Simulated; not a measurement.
# GdSi: settings compared

The command:

```bash
dft run input.yaml --threads 1 --pin off --max-ram 2560MiB --backend cpu --events-out ev --progress --plain --runs-dir out
```

The input file (plane waves):

```yaml
crystal:
  lattice:
    - [8.01110734, 0.0, 0.0]
    - [0.0, 3.8764395, 0.0]
    - [0.0, 0.0, 5.78049674]
  atoms:
    - { symbol: Gd, position: [0.1791, 0.25, 0.3857], spin: 7.0 }
    - { symbol: Gd, position: [0.3209, 0.75, 0.8857], spin: 7.0 }
    - { symbol: Gd, position: [0.6791, 0.25, 0.1143], spin: 7.0 }
    - { symbol: Gd, position: [0.8209, 0.75, 0.6143], spin: 7.0 }
    - { symbol: Si, position: [0.5371, 0.25, 0.6269] }
    - { symbol: Si, position: [0.9629, 0.75, 0.1269] }
    - { symbol: Si, position: [0.0371, 0.25, 0.8731] }
    - { symbol: Si, position: [0.4629, 0.75, 0.3731] }
kpoints:
  mp_grid: { grid: [3, 5, 3], shift: [0, 0, 0] }
magnetization:
  spin_polarized: true
scf:
  occupations: { method: fermi_dirac }
hamiltonian:
  pseudopotentials: { kind: paw }
  xc: pbe
basis:
  ecutwfc: 420
output:
  forces: true
  stress: true
  eigenvalues: true
  write_density: true
  write_potential: true
  elf: true
  volumetric_format: npy
relax:
  max_steps: 40
  cell: {}
```

Origin of the cell: a database entry, scaled a little.

The smearing width isn't typed, so it takes its default of 0.1 eV.

Output of this run (shortened):

```
Pseudopotentials: kind: paw
Pseudopotential: Gd, paw, valence charge 18, recommended cutoff 420 eV (normal), Gd.paw
Pseudopotential: Si, paw, valence charge 4, recommended cutoff 420 eV (normal), Si.paw
Functional definition: PBE
  exchange = pbe_x(kappa = kappa, mu = beta*pi^2/3)
  correlation = pbe_c(beta = beta)
Crystal: 8 atoms, lattice volume = 179.511 Å³
Basis set: ecut = 420 eV, 3537 PW (Γ), exchange–correlation on 108×54×80 points (8 copies of the dense FFT grid, shifted against one another)
Bands: 70, of which v1, the nominal top of the filled ones, is band 44 counted from 1 (43 counted from 0)
Symmetry: 8 space group operations
Space group: Pnma (ITA 62), of the structure as read, at distance tolerance 5.6e-5 Å
Magnetic group: BNS 62.441 (UNI 539), of the structure as read, at distance tolerance 5.6e-5 Å
[… 6 lines left out …]
Initial density: superposition of atomic densities (chi_scale 0.1, normalization cell)
Starting moments: Σ|m| = 28 μB on 4 of 8 sites
Functional: x = pbe(κ = 0.804, μ = 0.219515), c = pbe(β = 0.066725)
SCF iter   1: F=—  HF=-39877.968878 eV  Δρ=3.30e-2  dr2=3.76e0  dr2_m=4.56e-1  M=28.414 μB ∫|m|=28.579 μB  defer=3
SCF iter   2: F=—  HF=-39878.246782 eV  Δρ=2.64e-2  dr2=2.19e0  dr2_m=3.53e-1  M=28.557 μB ∫|m|=28.740 μB  defer=43
SCF iter   3: F=—  HF=-39878.646591 eV  Δρ=1.29e-2  dr2=6.80e-1  dr2_m=2.58e-2  M=28.934 μB ∫|m|=29.213 μB  defer=44
SCF iter   4: F=—  HF=-39878.681632 eV  Δρ=2.43e-3  dr2=2.99e-2  dr2_m=1.14e-3  M=29.088 μB ∫|m|=29.424 μB  defer=42
SCF iter   5: F=—  HF=-39878.687020 eV  Δρ=9.67e-4  dr2=2.66e-3  dr2_m=9.41e-4  M=29.071 μB ∫|m|=29.407 μB  defer=38
SCF iter   6: F=—  HF=-39878.687509 eV  Δρ=2.46e-4  dr2=2.45e-4  dr2_m=2.08e-6  M=29.084 μB ∫|m|=29.425 μB  defer=38
SCF iter   7: F=—  HF=-39878.687516 eV  Δρ=3.99e-5  dr2=1.27e-5  dr2_m=5.82e-8  M=29.082 μB ∫|m|=29.423 μB  defer=38
SCF iter   8: F=—  HF=-39878.687514 eV  Δρ=1.48e-5  dr2=6.21e-7  dr2_m=1.19e-7  M=29.083 μB ∫|m|=29.424 μB  defer=38
SCF iter   9: F=—  HF=-39878.687514 eV  Δρ=3.25e-6  dr2=3.56e-8  dr2_m=3.86e-9  M=29.083 μB ∫|m|=29.423 μB  defer=38
SCF iter  10: F=-39878.687514 eV  HF=-39878.687514 eV  Δρ=1.34e-6  dr2=3.26e-9  dr2_m=8.56e-10  M=29.082 μB ∫|m|=29.423 μB
relax step   1: F+E_penalty+E_count = -39878.687514 eV  Δ(F+E_penalty+E_count) = +0.000e0 eV  max|allowed force component| = 1.511e-1 eV/Å  Δτ_max = 0.0000 Å  P = -0.352 GPa  Ω = 179.511 Å³ […]
relax step   2: F+E_penalty+E_count = -39878.696062 eV  Δ(F+E_penalty+E_count) = -8.548e-3 eV  max|allowed force component| = 3.467e-2 eV/Å  Δτ_max = 0.0168 Å  P = -0.039 GPa  Ω = 178.953 Å³ […]
relax step   3: F+E_penalty+E_count = -39878.699595 eV  Δ(F+E_penalty+E_count) = -3.533e-3 eV  max|allowed force component| = 1.886e-2 eV/Å  Δτ_max = 0.0106 Å  P = +0.103 GPa  Ω = 178.626 Å³ […]
relax step   4: F+E_penalty+E_count = -39878.699822 eV  Δ(F+E_penalty+E_count) = -2.270e-4 eV  max|allowed force component| = 1.835e-3 eV/Å  Δτ_max = 0.0035 Å  P = -0.011 GPa  Ω = 178.879 Å³ […]
relax step   5: F+E_penalty+E_count = -39878.699707 eV  Δ(F+E_penalty+E_count) = +1.152e-4 eV  max|allowed force component| = 1.825e-3 eV/Å  Δτ_max = 0.0000 Å  P = -0.012 GPa  Ω = 178.879 Å³  stress off target by 2.36e-2 GPa […]
SCF 5 converged in 5 iterations: F = -39878.699707 eV  dr2 = 2.81e-11
basis re-selected at this cell: Δ(F+E_penalty+E_count) = +1.152e-4 eV, ΔP = -0.001 GPa vs the last step (what re-selecting the basis moved, of the pressure what is left beyond the Pulay corre […]
SCF converged after 5 iterations
Magnetization: 29.1889 μB (58.5944 up, 29.4056 down)
Absolute magnetization: 29.5296 μB (∫|ρ↑−ρ↓|, with the PAW one-centre terms)
Spin contamination: 0.1149 ħ² per cell (⟨S²⟩ above its minimum at these occupations)
Per-site moments (μB) at R_I (Å): [(7.050173, 1.235538), (7.050173, 1.235538), (7.050173, 1.235538), (7.050173, 1.235538), (-0.033920, 1.023841), (-0.033920, 1.023841), (-0.033920, 1.023841), (-0.033920, 1.023841)]
Free energy (F): -39878.699707 eV
Harris-Foulkes:  -39878.699707 eV  (|F-HF|=0.00e0)
Internal energy: -39878.504466 eV  (E = F + TS)
E sigma→0 (E₀):  -39878.602087 eV
Entropy (-TS):   -0.195241 eV (-24.405 meV/atom)
Fermi energy:    12.258772 eV
--- Per-component energies (eV) ---
  E_band       = 2.037304
  E_kinetic    = 1782.013151
  E_local      = -8834.382228  (includes V_loc(G=0)·N_el)
  E_nonlocal   = 1253.071447
  E_hartree    = 3714.686897
  E_xc         = -1160.183136
  E_vxc        = -1207.241683  (∫ρ·V_xc dr)
  E_paw        = -27845.441333  (= ΣΔE_a)
  E_vpaw       = -420.797614  (= ΣTr[D̂ρ^β])
  E_aug_tail   = 0.000026  (compensation charges beyond the density's cutoff)
  E_ewald      = -8788.269292
  E_smearing   = -0.195241  (= −TS)
  Σ components = -39878.699707   (vs F -39878.699707, Δ=0.00e0)
--- Forces (eV/Å), atoms counted from 1 ---
  atom   1  Gd    -0.001695     0.000000     0.001543
  atom   2  Gd     0.001695     0.000000     0.001543
  atom   3  Gd    -0.001695     0.000000    -0.001543
  atom   4  Gd     0.001695     0.000000    -0.001543
  atom   5  Si    -0.001825     0.000000     0.001151
  atom   6  Si     0.001825     0.000000     0.001151
  atom   7  Si    -0.001825     0.000000    -0.001151
  atom   8  Si     0.001825     0.000000    -0.001151
  max |Σ_I F_I| component: 3.47e-18 eV/Å
--- Stress (GPa, compression-positive) ---
       -0.023640       0.000000       0.000000
        0.000000      -0.002792       0.000000
        0.000000       0.000000      -0.009259
  P = ⅓ Tr σ = -0.0119 GPa (-0.119 kbar)
--- Relaxed structure (4 steps of the walk, 4 accepted, 1 SCFs on fresh bases) ---
  F+E_penalty+E_count = -39878.699707 eV   max|allowed force component| = 1.825e-3 eV/Å   (the final SCF, on the basis selected at the relaxed cell)
  cell:  # Å, volume = 178.8793 Å³
    - [7.975960, 0.0, 0.0]
    - [0.0, 3.899898, 0.0]
    - [0.0, 0.0, 5.750743]
  atoms:
    - { symbol: Gd, position: [0.179494, 0.25, 0.384293] }
    - { symbol: Gd, position: [0.320506, 0.750000, 0.884293] }
    - { symbol: Gd, position: [0.679494, 0.25, 0.115707] }
    - { symbol: Gd, position: [0.820506, 0.750000, 0.615707] }
    - { symbol: Si, position: [0.535515, 0.25, 0.624099] }
    - { symbol: Si, position: [0.964485, 0.750000, 0.124099] }
    - { symbol: Si, position: [0.035515, 0.25, 0.875901] }
    - { symbol: Si, position: [0.464485, 0.750000, 0.375901] }
```

The same input was run again with these changes:

1. `scf.lower_state_search` default → "off"; `scf.occupations.width` default → 0.005
2. `hamiltonian.dispersion` default → d3bjatm; `scf.eigensolver.kind` default → davidson; `basis.precision` default → f64
3. `scf.algorithm` default → density_mixing; `hamiltonian.pseudopotentials` { kind: paw } → { kind: nc }
4. `scf.occupations.method` fermi_dirac → gaussian; `scf.occupations.width` default → 0.001

```csv
run,end,SCF iterations,volume (Å³/atom),max force component (eV/Å),moment (μB),ΔE(σ→0) (meV/atom)
base,converged,36,22.36,0.002,29.19,0
1,converged,43,22.32,0.001,28.98,-0.16
2,converged,50,21.59,0.001,29.18,–
3,input refused,0,–,–,–,–
4,converged,37,22.31,0.001,28.98,-0.12
```

Energies are compared only where functional, datasets, charge and starting cell are the same.

Caveats of the base run: f shells without a U or exact exchange are poorly placed; no spin-orbit coupling, though heavy elements are present; one start, so the magnetic state may not be the lowest; the k mesh is coarse if the cell is a metal; the relaxation held the start's symmetry, so the end may be a saddle point.

The base run ran for 51 s of wall time on 1 CPU thread(s) of a shared host, from the program's own first density.
